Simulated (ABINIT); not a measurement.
# SnSe2 (P-3m1) in ABINIT: a series of runs

The runs below take SnSe2 through single point, with LDA, PBE, PBEsol.

Program: ABINIT 10.8.3 (patched build). These are calculated values, not measurements. Logs are shortened: lines on timing, memory, paths and dates and some standing lists are left out, and cuts for length are marked. The log counts tension as positive stress, the text compression.

### 1 The structure

The structure is trigonal, space group P-3m1 (No. 164). Conventional cell: a = 3.811 Å, b = 3.811 Å, c = 6.136 Å, α = 90.00°, β = 90.00°, γ = 120.00°. Sn (site symmetry -3m) is surrounded by 6 Se at 2.68 Å. Se (site symmetry 3m) is surrounded by 3 Sn at 2.68 Å.

### 2 Single point, LDA (cell relaxed)

run.abi

```
# Pseudopotentials
pp_dirpath "./"
pseudos "Sn.LDA_PW-JTH.xml, Se.LDA_PW-JTH.xml"

# Structure
acell 3.80551678 3.8055167835 6.0668305 Angstrom
rprim
     1.0000000000     0.0000000000     0.0000000000
    -0.4999999995     0.8660254040     0.0000000000
     0.0000000000     0.0000000000     1.0000000000
ntypat 2
znucl 50 34
natom 3
typat 1 2 2
xred
     0.0000000000     0.0000000000     0.0000000000
     0.6666666700     0.3333333300     0.7402665800
     0.3333333300     0.6666666700     0.2597334200
chkprim 0
chksymtnons 0
tolsym 1.0e-6

# Plane-wave basis
ecut 272.113862 eV
pawecutdg 20.0

# k points
kptopt 1
ngkpt 6 6 4
nshiftk 1
shiftk 0.0 0.0 0.0

# Exchange and correlation
ixc 7

# Bands and occupations
nband 17
occopt 3
tsmear 0.05 eV

# SCF cycle
nstep 100
tolvrs 1.0e-9

# Output
iomode 3
prtwf 0
prtden 0
prteig 0
prtebands 0
```

Potentials or basis: JTH PAW LDA v2.0.

Started as:

```
$ abinit run.abi > log 2>&1
```

run.abo:

```text
.Version 10.8.3 of ABINIT
 Symmetries : space group P-3 m 1 (#164); Bravais hP (primitive hexag.)
================================================================================
 Values of the parameters that define the memory need of the present run
     intxc =       0    ionmov =       0      iscf =      17    lmnmax =      18
     lnmax =       6     mgfft =      36  mpssoang =       3    mqgrid =    3001
     natom =       3  nloc_mem =       2    nspden =       1   nspinor =       1
    nsppol =       1      nsym =      12    n1xccc =       1    ntypat =       2
    occopt =       3   xclevel =       1
       mpw =         790          nfft =       20736          nkpt =          24
 PAW method is used; the additional fine FFT grid is defined by:
   mgfftf=        48    nfftf =     43200
================================================================================
================================================================================

--------------------------------------------------------------------------------
------------- Echo of variables that govern the present computation ------------
--------------------------------------------------------------------------------
 -outvars: echo values of preprocessed input variables --------
            acell      7.1913844817E+00  7.1913844884E+00  1.1464648097E+01 Bohr
              amu      1.18710000E+02  7.89600000E+01
          chkprim           0
      chksymtnons           0
             ecut      9.99999998E+00 Hartree
              ixc           7
         kptrlatt        6    0    0      0    6    0      0    0    4
          kptrlen      4.31483069E+01
            natom           3
            nband          17
            ngfft          24      24      36
          ngfftdg          30      30      48
             nkpt          24
            nstep         100
             nsym          12
           ntypat           2
           occopt           3
        pawecutdg      2.00000000E+01 Hartree
           prtden           0
        prtebands           0
           prteig           0
            prtwf           0
            rprim      1.0000000000E+00  0.0000000000E+00  0.0000000000E+00
                      -4.9999999950E-01  8.6602540400E-01  0.0000000000E+00
                       0.0000000000E+00  0.0000000000E+00  1.0000000000E+00
          spgroup         164
           tolsym      1.00000000E-06
           tolvrs      1.00000000E-09
           tsmear      1.83746611E-03 Hartree
            typat      1  2  2
           useylm           1
           xangst      0.0000000000E+00  0.0000000000E+00  0.0000000000E+00
                       1.9027583901E+00  1.0985580700E+00  4.4910718657E+00
                       1.0183932999E-10  2.1971161399E+00  1.5757586343E+00
            xcart      0.0000000000E+00  0.0000000000E+00  0.0000000000E+00
                       3.5956922410E+00  2.0759738856E+00  8.4868958379E+00
                       1.9244844253E-10  4.1519477712E+00  2.9777522594E+00
             xred      0.0000000000E+00  0.0000000000E+00  0.0000000000E+00
                       6.6666666667E-01  3.3333333333E-01  7.4026658000E-01
                       3.3333333333E-01  6.6666666667E-01  2.5973342000E-01
            znucl       50.00000   34.00000

================================================================================

 chkinp: Checking input parameters for consistency.

================================================================================
== DATASET  1 ==================================================================

--- !DatasetInfo
iteration_state: {dtset: 1, }
dimensions: {natom: 3, nkpt: 24, mband: 17, nsppol: 1, nspinor: 1, nspden: 1, mpw: 790, }
cutoff_energies: {ecut:  10.0, pawecutdg:  20.0, }
electrons: {nelect:   2.60000000E+01, charge:   0.00000000E+00, occopt:   3.00000000E+00, tsmear:   1.83746611E-03, }
meta: {optdriver: 0, ionmov: 0, optcell: 0, iscf: 17, paral_kgb: 0, }
...

 Exchange-correlation functional for the present dataset will be:
  LDA: Perdew-Wang 92 LSD fit to Ceperley-Alder data - ixc=7
  J.P.Perdew and Y.Wang, PRB 45, 13244 (1992)

 Real(R)+Recip(G) space primitive vectors, cartesian coordinates (Bohr,Bohr^-1):
 R(1)=  7.1913845  0.0000000  0.0000000  G(1)=  0.1390553  0.0802836  0.0000000
 R(2)= -3.5956922  6.2279217  0.0000000  G(2)=  0.0000000  0.1605672  0.0000000
 R(3)=  0.0000000  0.0000000 11.4646481  G(3)=  0.0000000  0.0000000  0.0872247
 Unit cell volume ucvol=  5.1347154E+02 bohr^3
 Angles (23,13,12)=  9.00000000E+01  9.00000000E+01  1.20000000E+02 degrees

 Coarse grid specifications (used for wave-functions):

[... 66 lines left out ...]
- [ -3.5956922,   6.2279217,   0.0000000, ]
- [  0.0000000,   0.0000000,  11.4646481, ]
lattice_lengths: [   7.19138,    7.19138,   11.46465, ]
lattice_angles: [ 90.000,  90.000, 120.000, ] # degrees, (23, 13, 12)
lattice_volume:   5.1347154E+02
convergence: {deltae: -3.043E-11, res2:  2.520E-10, residm:  1.558E-04, diffor: null, }
etotal    :  -8.91920598E+01
entropy   :   0.00000000E+00
fermie    :   7.83826114E-02
cartesian_stress_tensor: # hartree/bohr^3
- [  8.30766377E-04,  -4.32259758E-13,   0.00000000E+00, ]
- [ -4.32259758E-13,   8.30766356E-04,   0.00000000E+00, ]
- [  0.00000000E+00,   0.00000000E+00,   8.44735202E-04, ]
pressure_GPa:  -2.4579E+01
xred      :
- [  0.0000E+00,   0.0000E+00,   0.0000E+00, Sn]
- [  6.6667E-01,   3.3333E-01,   7.4027E-01, Se]
- [  3.3333E-01,   6.6667E-01,   2.5973E-01, Se]
cartesian_forces: # hartree/bohr
- [ -0.00000000E+00,  -0.00000000E+00,  -0.00000000E+00, ]
- [ -1.91706389E-26,   1.10681735E-26,  -6.08088201E-05, ]
- [  1.91706389E-26,  -1.10681735E-26,   6.08088201E-05, ]
force_length_stats: {min:   0.00000000E+00, max:   6.08088201E-05, mean:   4.05392134E-05, }
...

 Integrated electronic density in atomic spheres:
 ------------------------------------------------
 Atom  Sphere_radius  Integrated_density
    1        2.51086         11.91056031
    2        2.21132          3.94611022
    3        2.21132          3.94611022

================================================================================

 ----iterations are completed or convergence reached----

 Mean square residual over all n,k,spin=   11.087E-07; max=  15.576E-05
 reduced coordinates (array xred) for    3 atoms
       0.000000000000      0.000000000000      0.000000000000
       0.666666666667      0.333333333333      0.740266580000
       0.333333333333      0.666666666667      0.259733420000
 rms dE/dt=  3.2864E-04; max dE/dt=  6.9715E-04; dE/dt below (all hartree)
    1       0.000000000000      0.000000000000      0.000000000000
    2       0.000000000000     -0.000000000000      0.000697151723
    3      -0.000000000000      0.000000000000     -0.000697151723

 cartesian coordinates (angstrom) at end:
    1      0.00000000000000     0.00000000000000     0.00000000000000
    2      1.90275839005092     1.09855806995312     4.49107186567469
    3      0.00000000010184     2.19711613990625     1.57575863432531

 cartesian forces (hartree/bohr) at end:
    1     -0.00000000000000    -0.00000000000000    -0.00000000000000
    2     -0.00000000000000     0.00000000000000    -0.00006080882006
    3      0.00000000000000    -0.00000000000000     0.00006080882006
 frms,max,avg= 2.8665553E-05 6.0808820E-05   0.000E+00  0.000E+00  0.000E+00 h/b

 cartesian forces (eV/Angstrom) at end:
    1     -0.00000000000000    -0.00000000000000    -0.00000000000000
    2     -0.00000000000000     0.00000000000000    -0.00312691525049
    3      0.00000000000000    -0.00000000000000     0.00312691525049
 frms,max,avg= 1.4740420E-03 3.1269153E-03   0.000E+00  0.000E+00  0.000E+00 e/A
 length scales=  7.191384481746  7.191384488360 11.464648097304 bohr
              =  3.805516780000  3.805516783500  6.066830500000 angstroms
 Fermi (or HOMO) energy (hartree) =   0.07838   Average Vxc (hartree)=  -0.37106
 Eigenvalues (hartree) for nkpt=  24  k points:
 kpt#   1, nband= 17, wtk=  0.00694, kpt=  0.0000  0.0000  0.0000 (reduced coord)
  -0.71886   -0.71886   -0.71741   -0.71741   -0.71648   -0.44720   -0.38361   -0.16902
   0.04487    0.04487    0.05397    0.05397    0.06527    0.09611    0.17436    0.23531
   0.23531
      occupation numbers for kpt#   1
   2.00000    2.00000    2.00000    2.00000    2.00000    2.00000    2.00000    2.00000
   2.00000    2.00000    2.00000    2.00000    1.99841    0.00013    0.00000    0.00000
   0.00000
 prteigrs : prtvol=0 or 1, do not print more k-points.

--- !EnergyTerms
iteration_state     : {dtset: 1, }
comment             : Components of total free energy in Hartree
kinetic             :  1.88308397627173E+01
hartree             :  3.49889450085644E+01
xc                  : -1.94465206678713E+01
Ewald energy        : -5.75453287316191E+01
psp_core            :  4.36194582956380E+00
local_psp           : -9.28518750394089E+01
PAW spherical_terms :  2.24699372790899E+01
internal            : -8.91920565589641E+01
'-kT*entropy'       : -7.38172429065899E-06
total_energy        : -8.91920639406883E+01
total_energy_eV     : -2.42703970196630E+03
...

--- !EnergyTermsDC
iteration_state     : {dtset: 1, }
comment             : '"Double-counting" decomposition of free energy'
band_energy         : -9.18957885041947E+00
Ewald energy        : -5.75453287316191E+01
psp_core            :  4.36194582956380E+00
xc_dc               : -4.25387000325890E+01
PAW spherical_terms :  1.57196093867632E+01
internal            : -8.91920523983006E+01
'-kT*entropy'       : -7.38172429065899E-06
total_energy_dc     : -8.91920597800248E+01
total_energy_dc_eV  : -2.42703958874888E+03
...

--- !EnergyTermsWithPAWCore
iteration_state     : {dtset: 1, }
comment             : 'Components of total free energy, including PAW core contributions'
Total energy        : -1.10258880998146E+04
Total energy DC     : -1.10258880956539E+04
Total energy (eV)   : -3.00029699789021E+05
Total energy DC (eV): -3.00029699675803E+05
...

 Cartesian components of stress tensor (hartree/bohr^3)
  sigma(1 1)=  8.30766377E-04  sigma(3 2)=  0.00000000E+00
  sigma(2 2)=  8.30766356E-04  sigma(3 1)=  0.00000000E+00
  sigma(3 3)=  8.44735202E-04  sigma(2 1)= -4.32259758E-13

-Cartesian components of stress tensor (GPa)         [Pressure= -2.4579E+01 GPa]
- sigma(1 1)=  2.44419907E+01  sigma(3 2)=  0.00000000E+00
- sigma(2 2)=  2.44419900E+01  sigma(3 1)=  0.00000000E+00
- sigma(3 3)=  2.48529677E+01  sigma(2 1)= -1.27175211E-08

== END DATASET(S) ==============================================================
================================================================================

 -outvars: echo values of variables after computation  --------
            acell      7.1913844817E+00  7.1913844884E+00  1.1464648097E+01 Bohr
           etotal     -8.9192059780E+01
            fcart     -0.0000000000E+00 -0.0000000000E+00 -0.0000000000E+00
                      -1.9170638947E-26  1.1068173544E-26 -6.0808820062E-05
                       1.9170638947E-26 -1.1068173544E-26  6.0808820062E-05
            rprim      1.0000000000E+00  0.0000000000E+00  0.0000000000E+00
                      -4.9999999950E-01  8.6602540400E-01  0.0000000000E+00
                       0.0000000000E+00  0.0000000000E+00  1.0000000000E+00
           strten      8.3076637749E-04  8.3076635569E-04  8.4473520162E-04
                       0.0000000000E+00  0.0000000000E+00 -4.3225975751E-13
           xangst      0.0000000000E+00  0.0000000000E+00  0.0000000000E+00
                       1.9027583901E+00  1.0985580700E+00  4.4910718657E+00
                       1.0183932999E-10  2.1971161399E+00  1.5757586343E+00
             xred      0.0000000000E+00  0.0000000000E+00  0.0000000000E+00
                       6.6666666667E-01  3.3333333333E-01  7.4026658000E-01
                       3.3333333333E-01  6.6666666667E-01  2.5973342000E-01
 Calculation completed.
```

Wall time 11 s (1 thread of Arm Neoverse V1, shared host); peak memory 0.07 GiB.

Results:

```yaml
Free_energy: -2427.0396 eV
Largest_force: 0.003 eV/Å
Band_gap_on_the_k_mesh: 0.63 eV, indirect (least direct gap 0.84 eV)
Valence_electrons_inside_the_program's_atomic_spheres: Sn 11.91; Se 3.95
```

Forces in eV/Å, atoms in the order of the input:
```
Sn   0.000  0.000  0.000
Se   0.000  0.000 -0.003
Se   0.000  0.000  0.003
```

Levels at points of the mesh, in eV from the valence-band top:
```csv
k point,band 11,band 12,band 13,band 14,band 15,band 16
"(0.00, 0.00, 0.00)",-0.34,-0.34,-0.03,0.81,2.94,4.60
"(0.50, 0.00, 0.00)",-2.57,-1.49,-0.23,1.16,3.57,5.12
"(0.00, 0.00, 0.50)",-0.72,-0.12,-0.12,2.48,2.83,4.25
"(0.50, 0.00, 0.50)",-2.00,-0.95,-0.77,0.67,3.96,4.58
```

Caveat: the cutoff is too short for stress, so the log's stress isn't used; spin-orbit coupling is left out, which moves the levels of the heavy elements.

### 3 Single point, PBE, spin-orbit coupling, no magnetisation

run.abi

```
# Pseudopotentials
pp_dirpath "./"
pseudos "Sn.GGA_PBE-JTH.xml, Se.GGA_PBE-JTH.xml"

# Structure
acell 3*1.0
rprim
     7.2017462609     0.0000000000     0.0000000000
    -3.6008731305     6.2368952135     0.0000000000
     0.0000000000     0.0000000000    11.5953595007
ntypat 2
znucl 50 34
natom 3
typat 1 2 2
xred
     0.0000000000     0.0000000000     0.0000000000
     0.6666666667     0.3333333333     0.7510000000
     0.3333333333     0.6666666667     0.2490000000

# Plane-wave basis
ecut 16.0
pawecutdg 32.0

# k points
kptopt 4
ngkpt 6 6 4
nshiftk 1
shiftk 0.0 0.0 0.0

# Exchange and correlation
ixc 11

# Bands and occupations
nband 34
occopt 3
tsmear 0.05 eV

# Spin
nspinor 2
nspden 1
pawspnorb 1

# SCF cycle
nstep 100
tolvrs 1.0e-9

# Output
iomode 3
prtwf 0
prtden 0
prteig 0
prtebands 0
```

Potentials or basis: JTH PAW PBE v2.0.

Started as:

```
$ abinit run.abi > log 2>&1
```

run.abo:

```text
.Version 10.8.3 of ABINIT
 Symmetries : space group P3 2 1 (#150); Bravais hP (primitive hexag.)
================================================================================
 Values of the parameters that define the memory need of the present run
     intxc =       0    ionmov =       0      iscf =      17    lmnmax =      18
     lnmax =       6     mgfft =      45  mpssoang =       3    mqgrid =    3001
     natom =       3  nloc_mem =       2    nspden =       1   nspinor =       2
    nsppol =       1      nsym =       6    n1xccc =       1    ntypat =       2
    occopt =       3   xclevel =       2
       mpw =        1629          nfft =       32805          nkpt =          34
 PAW method is used; the additional fine FFT grid is defined by:
   mgfftf=        60    nfftf =     96000
================================================================================
================================================================================

--------------------------------------------------------------------------------
------------- Echo of variables that govern the present computation ------------
--------------------------------------------------------------------------------
 -outvars: echo values of preprocessed input variables --------
            acell      1.0000000000E+00  1.0000000000E+00  1.0000000000E+00 Bohr
              amu      1.18710000E+02  7.89600000E+01
             ecut      1.60000000E+01 Hartree
              ixc          11
           kptopt           4
[... 235 lines left out ...]
total_energy_dc_eV  : -2.41924585858092E+03
...

--- !EnergyTermsWithPAWCore
iteration_state     : {dtset: 1, }
comment             : 'Components of total free energy, including PAW core contributions'
Total energy        : -1.10375577288171E+04
Total energy DC     : -1.10375577362486E+04
Total energy (eV)   : -3.00347246571155E+05
Total energy DC (eV): -3.00347246773375E+05
...

 Cartesian components of stress tensor (hartree/bohr^3)
  sigma(1 1)= -1.63070991E-04  sigma(3 2)=  0.00000000E+00
  sigma(2 2)= -1.63070991E-04  sigma(3 1)=  0.00000000E+00
  sigma(3 3)= -2.11193882E-04  sigma(2 1)=  6.63963976E-14

-Cartesian components of stress tensor (GPa)         [Pressure=  5.2697E+00 GPa]
- sigma(1 1)= -4.79771420E+00  sigma(3 2)=  0.00000000E+00
- sigma(2 2)= -4.79771419E+00  sigma(3 1)=  0.00000000E+00
- sigma(3 3)= -6.21353853E+00  sigma(2 1)=  1.95344946E-09

== END DATASET(S) ==============================================================
================================================================================

 -outvars: echo values of variables after computation  --------
            acell      1.0000000000E+00  1.0000000000E+00  1.0000000000E+00 Bohr
           etotal     -8.8905645479E+01
            fcart      9.9703419166E-29  1.7269138769E-28 -0.0000000000E+00
                      -1.9940683833E-28  3.4538277537E-28 -1.5332334741E-02
                       9.9703419166E-29 -5.1807416305E-28  1.5332334741E-02
            rprim      7.2017462609E+00  0.0000000000E+00  0.0000000000E+00
                      -3.6008731305E+00  6.2368952135E+00  0.0000000000E+00
                       0.0000000000E+00  0.0000000000E+00  1.1595359501E+01
           strten     -1.6307099105E-04 -1.6307099092E-04 -2.1119388214E-04
                       0.0000000000E+00  0.0000000000E+00  6.6396397629E-14
           xangst      0.0000000000E+00  0.0000000000E+00  0.0000000000E+00
                       1.9054999987E+00  1.1001409372E+00  4.6081359969E+00
                      -1.7639312329E-11  2.2002818744E+00  1.5278639990E+00
             xred      0.0000000000E+00  0.0000000000E+00  0.0000000000E+00
                       6.6666666667E-01  3.3333333333E-01  7.5100000000E-01
                       3.3333333333E-01  6.6666666667E-01  2.4900000000E-01
 Calculation completed.
```

It took 2.7 min on 1 thread of Intel Xeon at 2.70GHz, shared host; peak memory 0.17 GiB.

Results:

```
Free energy                                           : -2419.2459 eV
Largest force                                         : 0.788 eV/Å
Band gap on the k mesh                                : 0.77 eV, indirect (least direct gap 1.06 eV)
Valence electrons inside the program's atomic spheres : Sn 11.91; Se 3.96
```

Forces in eV/Å, atoms in the order of the input:
```
Sn   0.000  0.000  0.000
Se   0.000  0.000 -0.788
Se   0.000  0.000  0.788
```

Caveat: the cutoff is too short for stress, so the log's stress isn't used; this functional lacks dispersion, which binds the layers, so the pressure and a relaxed spacing across them are unreliable.

(Part 1 of 3 ends here.)
